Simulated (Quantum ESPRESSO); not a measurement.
## MnRh under changes of volume

One of the cells (14.103 Å³/atom); the others are scaled copies at fixed shape and fractional positions:

```
CELL_PARAMETERS angstrom
3.04400 0.00000 0.00000
0.00000 3.04400 0.00000
0.00000 0.00000 3.04400
ATOMIC_POSITIONS crystal
Rh 0.50000 0.50000 0.50000
Mn 0.00000 0.00000 0.00000
```

- Program: Quantum ESPRESSO 7.5
- Functional: r2SCAN
- Potentials or basis: SG15 PBE 1.2
- Cutoff: 952 eV
- Density cutoff: 3810 eV
- k mesh: 4 × 4 × 4
- Occupations: fermi-dirac, width 0.05 eV
- Spin: collinear spin, ferromagnetic start
- Starting moments: [0.6, 4.0] μB

```csv
volume (Å³/atom),energy over the lowest point (meV/atom),moment (μB per cell)
13.257,?,?
13.539,16.36,4.51
13.821,4.65,4.56
14.103,0.00,4.60
14.385,0.68,4.65
14.667,6.42,4.70
14.949,16.51,4.80
```

Problem. What does the run at 13.257 Å³/atom give?

Solution. Energy over the lowest point 34.28 meV/atom; moment 4.40 μB per cell.

Worked out: A Birch-Murnaghan fit of order 3 (a polynomial in V^(-2/3)) to the other rows has its minimum at 14.20 Å³/atom with B0 = V·E''(V) = 156 GPa and B' = 6.5. It gives 35.59 meV/atom at 13.257 Å³/atom, against the run's 34.28. A parabola through the other rows of the moment, of slope 0.066 μB per Å³/atom there, extrapolates to 4.49 μB, against the run's 4.40.

Energies are extrapolated to zero smearing.

Caveats: all runs use coarse meshes; the potentials were made for another functional, which shifts forces and pressure.

Timing: 7 timed runs behind this (r2SCAN single point; inputs of 2 atoms) took 1.8 to 2 min of wall time each (median 1.9 min), on one thread of Arm Neoverse V2. Launch command: `OMP_NUM_THREADS=1 pw.x -in pw.in > pw.out`. The hosts were shared, so the times are rough.
